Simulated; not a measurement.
The system is C.

```xyz
4
Lattice="1.2332 0.7120 8.2826 -1.2332 0.7120 8.2826 0.0000 -1.4240 8.2826" Properties=species:S:1:pos:R:3 pbc="T T T"
C     0.0000    0.0000    2.1661
C     0.0000    0.0000   18.7315
C     0.0000    0.0000    6.1163
C     0.0000    0.0000   22.6818
```

This isn't the form of C at room conditions, which is graphite.

* Program: an electronic-structure code
* Task: relaxation of cell and atoms
* Functional: PBE
* Dispersion: D3(BJ)
* Potentials or basis: SSSP efficiency PAW
* Cutoff: 612 eV
* Density cutoff: 6123 eV
* k mesh: 12 × 12 × 12
* Occupations: cold, width 0.1 eV
* Spin: no spin polarisation

At the start: volume 10.91 Å³/atom.

Question: How do energy, volume and symmetry change on relaxing?

Answer: It ends after 8 steps and the volume is 9.08 Å³/atom (-16.7 %); space group R-3m (No. 166, to 0.05 Å).

The path:
```
step  energy change (eV)  largest force (eV/Å)  volume (Å³)
   1              0.0000                0.0062        43.63
   2             -0.0174                0.0053        42.05
   3             -0.0379                0.0223        39.92
   4             -0.0579                0.0377        37.80
   5             -0.0702                0.0077        35.68
   6             -0.0701                0.0082        36.55
   7             -0.0706                0.0017        36.33
   8             -0.0658                0.0015        36.33
```

Final structure:
```cif
data_structure
_symmetry_space_group_name_H-M 'P 1'
_symmetry_Int_Tables_number 1
_cell_length_a 7.0456
_cell_length_b 7.0456
_cell_length_c 7.0456
_cell_angle_alpha 20.155
_cell_angle_beta 20.155
_cell_angle_gamma 20.155
_cell_volume 36.33
loop_
_atom_site_label
_atom_site_type_symbol
_atom_site_fract_x
_atom_site_fract_y
_atom_site_fract_z
_atom_site_occupancy
C1 C 0.08167 0.08167 0.08167 1
C2 C 0.74836 0.74836 0.74836 1
C3 C 0.25164 0.25164 0.25164 1
C4 C 0.91833 0.91833 0.91833 1
```

Caveat: the volume moved by over 15 %; the plane-wave basis is chosen anew once the cell has moved, so the energies of steps on either side of that aren't comparable.

Time and hardware: the PBE+D3(BJ) cell relaxation behind this (4 atoms in its input) took 45 s of wall time on 2 threads of Arm Neoverse V1, with a peak memory of 0.54 GiB. The command was `dft run input.yaml --threads 2 --pin off --max-ram 5120MiB --backend cpu --events-out ev --progress --plain --runs-dir out`. The host was shared, so the time is rough. The program was a development build.
